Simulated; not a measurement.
**Na2CS3: what a change does to the field gradients**

Base: a Materials Project structure (computed, not necessarily an observed phase) whose atoms were relaxed with r2SCAN, the cell held.

```
Na C S
1.0
     5.08214   -3.19754    0.00000
     5.08214    3.19754    0.00000
    -2.55426    0.00000    8.24193
Na C S
4 2 6
Direct
  0.42394 0.83308 0.60791
  0.16692 0.57606 0.89209
  0.83308 0.42394 0.10791
  0.57606 0.16692 0.39209
  0.90497 0.09503 0.75000
  0.09503 0.90497 0.25000
  0.63551 0.36449 0.75000
  0.36449 0.63551 0.25000
  0.91056 0.82775 0.61572
  0.17225 0.08944 0.88428
  0.08944 0.17225 0.38428
  0.82775 0.91056 0.11572
```

Atom numbers follow the list; atoms alike are taken as one site, whose name carries the number of the first.

Method: Kohn–Sham DFT, r2SCAN, plane waves and PAW, scalar-relativistic, 500 eV cutoff, Γ-centred 5×5×4 k-points, Fermi–Dirac smearing 0.02 eV.

Gradients in 10²¹ V/m²:

```json
{"site": "Na1", "atoms": "1", "V_zz base": "0.47", "η base": "0.73", "V_zz variant": "0.60", "η variant": "0.75"}
{"site": "Na2", "atoms": "2", "V_zz base": "0.47", "η base": "0.73", "V_zz variant": "0.47", "η variant": "0.75"}
{"site": "Na3", "atoms": "3", "V_zz base": "0.47", "η base": "0.73", "V_zz variant": "0.47", "η variant": "0.72"}
{"site": "Na4", "atoms": "4", "V_zz base": "0.47", "η base": "0.73", "V_zz variant": "0.46", "η variant": "0.71"}
{"site": "C5", "atoms": "5", "V_zz base": "3.38", "η base": "0.08", "V_zz variant": "3.40", "η variant": "0.07"}
{"site": "C6", "atoms": "6", "V_zz base": "3.38", "η base": "0.08", "V_zz variant": "3.38", "η variant": "0.08"}
{"site": "S7", "atoms": "7", "V_zz base": "18.95", "η base": "0.83", "V_zz variant": "18.90", "η variant": "0.84"}
{"site": "S8", "atoms": "8", "V_zz base": "18.95", "η base": "0.83", "V_zz variant": "18.94", "η variant": "0.83"}
{"site": "S9", "atoms": "9", "V_zz base": "18.72", "η base": "0.81", "V_zz variant": "18.78", "η variant": "0.80"}
{"site": "S10", "atoms": "10", "V_zz base": "18.72", "η base": "0.81", "V_zz variant": "18.70", "η variant": "0.81"}
{"site": "S11", "atoms": "11", "V_zz base": "18.72", "η base": "0.81", "V_zz variant": "18.72", "η variant": "0.79"}
{"site": "S12", "atoms": "12", "V_zz base": "18.72", "η base": "0.81", "V_zz variant": "18.73", "η variant": "0.80"}
```

Problem. Which change was made?
A. atom 1 (Na) moved by 0.15 Å along (0.150, 0.000, 0.000) Å
B. volume scaled by 1.02, ions relaxed
C. xy engineering shear strain of +3 %, ions relaxed
D. volume scaled by 0.97, ions relaxed

Solution. A. It leaves 12 symmetry-distinct sites where the base has 4, which no other option does. The largest change of V_zz is on Na1, from 0.47 to 0.60. The whole tensor moves most on S9, by 0.28 along its most changed direction.

Run times: 5 timed runs behind this (inputs of 12 atoms) took 49 s to 2.1 min of wall time each (median 57 s), on 4 threads of Arm Neoverse V1. Launch command: `dft run input.yaml --threads 4 --pin off --max-ram 8192MiB --backend cpu --events-out ev --progress --plain --runs-dir out`. The hosts were shared, so the times are rough. The program was a development build.
